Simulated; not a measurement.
HgTe: the change of pressure with volume per atom

Results calculated with an electronic-structure code, not measured. Periodic Kohn-Sham DFT of a crystal at fixed atoms; pressure and stress are positive in compression; the energy is the free energy less that of spherical unpolarised free atoms; site moments are those in the method's own spheres, positive along +z.

Cell of the first row (space group Fm-3m, No. 225):
```
cell vectors (Å)
   0.0000     2.8619     2.8619
   2.8619     0.0000     2.8619
   2.8619     2.8619     0.0000
atoms (fractions of the cell vectors)
Hg  0.00000  0.00000  0.00000
Te  0.50000  0.50000  0.50000
```

Settings of every row: method all-electron PAW; functional PBEsol; relativity scalar; k mesh 12x12x12; filling fermi-dirac; smearing width 0.08 eV; nucleus gaussian.

Atom start moment: 0 on all atoms.

Limits: no spin-orbit coupling on heavy atoms.

| row | volume per atom (Å³) | pressure (GPa) |
| --- | --- | --- |
| 1 | 23.439 | 12.471 |
| 2 | 23.938 | 10.087 |
| 3 | 24.437 | ? |
| 4 | 24.686 | 6.987 |
| 5 | 24.935 | 6.067 |
| 6 | 25.185 | 5.2 |
| 7 | 25.434 | 4.381 |
| 8 | 25.933 | 2.878 |
| 9 | 26.432 | 1.541 |

Question: what pressure should row 3 give?

Worked fit of pressure. Take u = (V_r/V)^(2/3) − 1 with V_r = 25.06 Å³ an atom, which is twice the finite (Eulerian) strain; such expansions in the strain, on which the Birch-Murnaghan equation of state is built, carry the rest volume and the bulk modulus. The shown rows have u = 0.04559, 0.03101, 0.01007, 0.00334, -0.00331, -0.00983, -0.02257, -0.03491. Least squares give pressure = 5.6276 + 130.829 × u + 406.86 × u² + 354 × u³ GPa; a parabola predicts inner rows, each left out in turn, worse (root mean square 0.0056 against 0.0015 GPa). The rows lie off it by 0.000, 0.001, 0.000, -0.002, 0.001, 0.000, 0.000, 0.000. The withheld row has u = 0.01692, so the fit gives 5.6276 + 130.829 × (0.01692) + 406.86 × (0.01692)² + 354 × (0.01692)³ = 7.959 GPa.

The calculation gave 7.961 GPa. The fit lies 0.002 GPa (0.018 % of the column's range) below it; its largest miss of a shown row is 0.002 GPa.

Time and hardware: 9 timed runs behind this (inputs of 2 atoms) took 9.8 to 12 s of wall time each (median 10 s), on one thread of Arm Neoverse V1 or Intel Xeon 6975P-C (Granite Rapids). Launch command: `dft run input.yaml --threads 1 --pin off --max-ram 3072MiB --backend cpu --events-out ev --progress --plain --runs-dir out`. The hosts were shared, so the times are rough. The program was a development build.
